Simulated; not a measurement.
Structure from Materials Project entry mp-2012 (possibly hypothetical), not relaxed further.

A run on LiHg: DFT, r2SCAN, all-electron LAPW, scalar-relativistic. The input:

```yaml
crystal:
  lattice:
    - [3.3013319, 0.0, 0.0]
    - [0.0, 3.3013319, 0.0]
    - [0.0, 0.0, 3.3013319]
  atoms:
    - { symbol: Li, position: [0.5, 0.5, 0.5] }
    - { symbol: Hg, position: [0.0, 0.0, 0.0] }
kpoints:
  mp_grid: { grid: [10, 10, 10] }
scf:
  occupations: { method: fermi_dirac, width: 0.05 }
hamiltonian:
  xc: r2scan
  pseudopotentials:
    kind: all_electron
    lapw: { basis_error: 0.00025, muffin_tin_radii: { Hg: 1.601, Li: 1.601 } }
output:
  forces: true
  stress: true
  eigenvalues: true
```

**Question.** Can this result be used?

**Answer.** No. The program refused the input. The typed spheres overlap: twice 1.601 Å exceeds the shortest distance, 2.859 Å; smaller radii, or none typed, cure it. It says:
```
Error: `kind: all_electron` solves this crystal on LAPW (the input types lapw, or this build lists no dataset of some species for it), and no LAPW basis is found for it: the given muffin-tin radii of Li and Hg, or the smallest supported ones, add up to 3.202 Å, and 2.859 Å are free between these atoms; give smaller radii, or leave one out; where each species has a listed dataset, leave lapw and dirac_shells out and run without spin–orbit coupling, or set another kind (and leave the keys of all_electron out)
```
 The same cell converged in the base run, which differs by not having this change: all sphere radii typed as 1.601 A.
